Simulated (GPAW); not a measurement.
Crystal: CsI.

```
Cs I
1.0
     4.56670    0.00000    0.00000
     0.00000    4.56670    0.00000
     0.00000    0.00000    4.56670
Cs I
1 1
Direct
  0.00000 0.00000 0.00000
  0.50000 0.50000 0.50000
```

| Quantity | Value |
| --- | --- |
| Program | GPAW 26.7.0 |
| Task | relaxation of cell and atoms |
| Functional | RPBE |
| Dispersion | D3(BJ) |
| Potentials or basis | the program's PAW data sets (release 1.2.1) made for this functional |
| Cutoff | 600 eV |
| Basis | pw |
| k mesh | 6 × 6 × 6 |
| Occupations | fermi-dirac, width 0.05 eV |
| Spin | no spin polarisation |

At the start: pressure -6.1 GPa; volume 47.62 Å³/atom.

Task: Where does the relaxation end?

Result: Over 7 steps the energy falls by 528.4 meV/atom and the volume is 30.88 Å³/atom (-35.1 %); space group Pm-3m (No. 221, to 0.05 Å).

Step by step:
```tsv
step	energy change (eV)	largest force (eV/Å)	pressure (GPa)	volume (Å³)
1	0.0000	0.0000	-6.07	95.24
2	-0.1384	0.0000	-6.21	91.63
3	-0.9821	0.0000	-3.55	67.88
4	-0.8870	0.0000	8.44	54.46
5	-1.0537	0.0000	-0.86	62.93
6	-1.0567	0.0000	-0.16	61.98
7	-1.0568	0.0000	0.01	61.76
```

Final structure:
```cif
data_structure
_symmetry_space_group_name_H-M 'P 1'
_symmetry_Int_Tables_number 1
_cell_length_a 3.9528
_cell_length_b 3.9528
_cell_length_c 3.9528
_cell_angle_alpha 90.000
_cell_angle_beta 90.000
_cell_angle_gamma 90.000
_cell_volume 61.76
loop_
_atom_site_label
_atom_site_type_symbol
_atom_site_fract_x
_atom_site_fract_y
_atom_site_fract_z
_atom_site_occupancy
Cs1 Cs 0.00000 0.00000 0.00000 1
I1 I 0.50000 0.50000 0.50000 1
```

Caveat: the real-space grid changes only in steps as the cell moves; the volume moved by over 15 % at a fixed basis, so the end points are rough; the volume moved by -35 % from the deposited cell, more than functionals usually miss.

Timing: the RPBE+D3(BJ) cell relaxation behind this (2 atoms in its input) took 92 s on one thread of Arm Neoverse V1. The host was shared with other jobs, which can slow a run.
